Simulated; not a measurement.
**SrZrO3: the band gap up the ladder of functionals**

The task here is to estimate one member of a computed series from the others.

Code: an electronic-structure code. PAW datasets, plane waves. The values are computed, spin-unpolarised, and not measurements.

## Starting point

The cell was relaxed beforehand with r2SCAN.

It is cubic, Pm-3m (No. 221); conventional cell a = 4.148 Å, 14.27 Å³ an atom. Sr has 12 O at 2.93 Å; Zr has 6 O at 2.07 Å; O has 2 Zr at 2.07 Å and 4 Sr at 2.93 Å.

The structure in full:

```
Sr Zr O
1.0
     4.14767    0.00000    0.00000
     0.00000    4.14767    0.00000
     0.00000    0.00000    4.14767
Sr Zr O
1 1 3
Cartesian
  2.0738 2.0738 2.0738
  0.0000 0.0000 0.0000
  0.0000 2.0738 0.0000
  0.0000 0.0000 2.0738
  2.0738 0.0000 0.0000
```

Set-up of the first run:

File input.yaml:

```yaml
crystal:
  lattice:
    - [4.1476729272, 0.0, 0.0]
    - [0.0, 4.1476729272, 0.0]
    - [0.0, 0.0, 4.1476729272]
  atoms:
    - { symbol: Sr, position: [0.5, 0.5, 0.5] }
    - { symbol: Zr, position: [0.0, 0.0, 0.0] }
    - { symbol: O, position: [0.0, 0.5, 0.0] }
    - { symbol: O, position: [0.0, 0.0, 0.5] }
    - { symbol: O, position: [0.5, 0.0, 0.0] }
kpoints:
  mp_grid: { grid: [6, 6, 6] }
  band_path:
    path:
      - [[0.0, 0.0, 0.0], [-8.901332937298e-51, 0.5, -8.612763248702e-69], [0.5, 0.5, -6.96509818229e-35], [0.0, 0.0, 0.0], [0.5, 0.5, 0.5], [-8.901332937298e-51, 0.5, -8.612763248702e-69]]
      - [[0.5, 0.5, 0.5], [0.5, 0.5, -6.96509818229e-35]]
    npoints: 10
hamiltonian:
  xc: pbe
scf:
  occupations: { method: fermi_dirac, width: 0.02 }
  n_extra_bands: 5
output:
  forces: true
  stress: true
  eigenvalues: true
```

The run is started by

```bash
> dft run input.yaml --threads 4 --pin off --max-ram 6451MiB --backend cpu --events-out ev --progress --plain --runs-dir out
```

Steps of the session up to this table: Band structure with PBE; r2SCAN; HSE06 at the same geometry; PBE+SOC; PBE0.

One table of the session follows, with a row left open; its other results are not shown here.

```
  level  gap (eV)
    PBE      3.36
 r2SCAN      3.90
  HSE06         ?
PBE+SOC      3.34
   PBE0      5.62
```

**Question.** Estimate the row for HSE06.

As computed: gap (eV): 4.86. In the column «gap (eV)» it lies between r2SCAN (3.90) and PBE0 (5.62).

Meshes: PBE 6×6×6, r2SCAN 6×6×6, HSE06 4×4×4, PBE+SOC 6×6×6, PBE0 4×4×4

The gap runs from 3.34 eV (PBE+SOC) to 5.62 eV (PBE0). Against HSE06, PBE is short by 1.50 eV, at 69 % of it, and r2SCAN 80 %. PBE0 lies 0.76 eV above HSE06, which differs from it by screening the long-range exchange.

Caveats from the session: Warnings in the runs' records: stress exchange threshold loose, stress scf threshold loose.

Cost: 5 timed runs behind this (inputs of 5 atoms) took 1.2 to 18 s of wall time each (median 4.8 s), on 4 threads of Arm Neoverse V2. For example: PBE band structure, 1.2 s; r2SCAN single point, 1.7 s; PBE0 single point, 17 s; HSE06 single point, 18 s. The times give a sense of scale, and aren't a controlled comparison. The hosts were shared, and the program was a development build.
